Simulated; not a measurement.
CaAu$_{5}$: do energies and stresses tell the same story?

The calculation used an electronic-structure code, DFT PBE, scalar-relativistic, plane waves, PAW.

Cutoff 420 eV; k points 8×8×8 on the computed 6-atom cell (Γ-centred); Gaussian smearing, width 0.10 eV; no spin polarisation.

Relaxed cell: F-43m, a = 7.864 Å, b = 7.864 Å, c = 7.864 Å, α = 90.00°, β = 90.00°, γ = 90.00°, 6 atoms in the primitive cell. Whether it is the stable form of this composition wasn't checked.

Energies at zero smearing and pressures from the stress tensor, at volumes with shape and atoms relaxed:
```json
{"V (Å³/atom)": "17.829", "E − E(first) (meV/atom)": "0.00", "P (GPa)": "18.36"}
{"V (Å³/atom)": "18.437", "E − E(first) (meV/atom)": "-57.95", "P (GPa)": "12.36"}
{"V (Å³/atom)": "19.045", "E − E(first) (meV/atom)": "-95.17", "P (GPa)": "7.41"}
{"V (Å³/atom)": "19.653", "E − E(first) (meV/atom)": "-115.28", "P (GPa)": "3.34"}
{"V (Å³/atom)": "20.260", "E − E(first) (meV/atom)": "-121.30", "P (GPa)": "-0.01"}
{"V (Å³/atom)": "20.868", "E − E(first) (meV/atom)": "-115.81", "P (GPa)": "-2.74"}
{"V (Å³/atom)": "21.476", "E − E(first) (meV/atom)": "-100.91", "P (GPa)": "-4.98"}
{"V (Å³/atom)": "22.286", "E − E(first) (meV/atom)": "-69.38", "P (GPa)": "-7.34"}
```

Question: Check P = −dE/dV between neighbouring volumes, and get the bulk modulus from the pressures alone.

Answer: With 1 eV/Å³ = 160.2 GPa:
```json
{"middle V (Å³/atom)": "18.133", "−ΔE/ΔV (GPa)": "15.276", "mean P (GPa)": "15.359"}
{"middle V (Å³/atom)": "18.741", "−ΔE/ΔV (GPa)": "9.810", "mean P (GPa)": "9.883"}
{"middle V (Å³/atom)": "19.349", "−ΔE/ΔV (GPa)": "5.300", "mean P (GPa)": "5.373"}
{"middle V (Å³/atom)": "19.956", "−ΔE/ΔV (GPa)": "1.587", "mean P (GPa)": "1.666"}
{"middle V (Å³/atom)": "20.564", "−ΔE/ΔV (GPa)": "-1.448", "mean P (GPa)": "-1.375"}
{"middle V (Å³/atom)": "21.172", "−ΔE/ΔV (GPa)": "-3.927", "mean P (GPa)": "-3.864"}
{"middle V (Å³/atom)": "21.881", "−ΔE/ΔV (GPa)": "-6.233", "mean P (GPa)": "-6.161"}
```

The two differ by 0.08 GPa at most. The mean of two end pressures misses the average over a step by about ΔV² P″/12, up to 0.09 GPa here; with that taken off 0.03 GPa remains. The stress is the derivative of the free energy, not of the energy at zero smearing, and with free energies 0.00 GPa remains. Around V = 20.260 Å³/atom, the two neighbours give B = −V ΔP/ΔV = 20.260 × 6.08 / 1.216 = 101.4 GPa, against B0 = 100.9 GPa from the Birch–Murnaghan fit of the energies.

Spin–orbit coupling is left out, which can shift energies with elements as heavy as these.

Wall-clock times with 6 atoms in the input, where recorded: PBE relaxation (7 runs), 34 to 88 s each on one thread of Arm Neoverse V2; PBE cell relaxation, 2.3 min on one thread of Arm Neoverse V1; PBE single point, 2.5 min on one thread of Arm Neoverse V1. Launch command: `dft run input.yaml --threads 1 --pin off --max-ram 2560MiB --backend cpu --events-out ev --progress --plain --runs-dir out`. Each time covers all that its run computed. The hosts were shared, and the program was a development build.
